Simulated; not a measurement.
Crystal: Cu3Pt.

```
Pt Cu
1.0
     3.71000    0.00000    0.00000
     0.00000    3.71000    0.00000
     0.00000    0.00000    3.71000
Pt Cu
1 3
Direct
  0.00000 0.00000 0.00000
  0.50000 0.50000 0.00000
  0.50000 0.00000 0.50000
  0.00000 0.50000 0.50000
```

- Program: an electronic-structure code
- Task: single point
- Functional: PBE
- Potentials or basis: all-electron LAPW, scalar-relativistic
- Cutoff: 292 eV (chosen from the basis error)
- Basis error allowed: 0.001 eV/atom
- k mesh: 7 × 7 × 7
- Occupations: fermi-dirac, width 0.05 eV
- Spin: no spin polarisation

On this cell: pressure 2.7 GPa; largest force zero by symmetry; band gap on the k mesh none (metal or under the smearing width).

The same run follows on a disturbed copy (atoms moved at random, drawn with an rms of 0.05 Å):

```
Pt Cu
1.0
     3.71000    0.00000    0.00000
     0.00000    3.71000    0.00000
     0.00000    0.00000    3.71000
Pt Cu
1 3
Direct
  0.00871 0.99377 0.99237
  0.50309 0.50431 0.00551
  0.48735 0.00597 0.50376
  0.01087 0.50493 0.52404
```

Q: What does the disturbed cell give?

A: The energy (extrapolated to zero smearing) moves by +22.1 meV/atom; pressure 3.8 GPa; largest force 1.185 eV/Å; band gap on the k mesh none (metal or under the smearing width).

Forces in eV/Å, atoms in the order of the input:
```
Pt  -0.579  0.470  0.921
Cu   0.219 -0.208  0.172
Cu   0.657 -0.014 -0.265
Cu  -0.297 -0.248 -0.828
```

Stress tensor (GPa, compression positive):
```
 3.49 -0.07 -0.34
-0.07  4.09  0.52
-0.34  0.52  3.89
```

Cost: of two timed runs behind this (PBE single point; inputs of 4 atoms), the shorter needed 5.1 s of wall time and the longer 83 s, on 2 threads of AMD EPYC 9R45 (Zen 5). Launch command: `dft run input.yaml --threads 2 --pin off --max-ram 6144MiB --backend cpu --events-out ev --progress --plain --runs-dir out`. The hosts were shared, and the program was a development build.
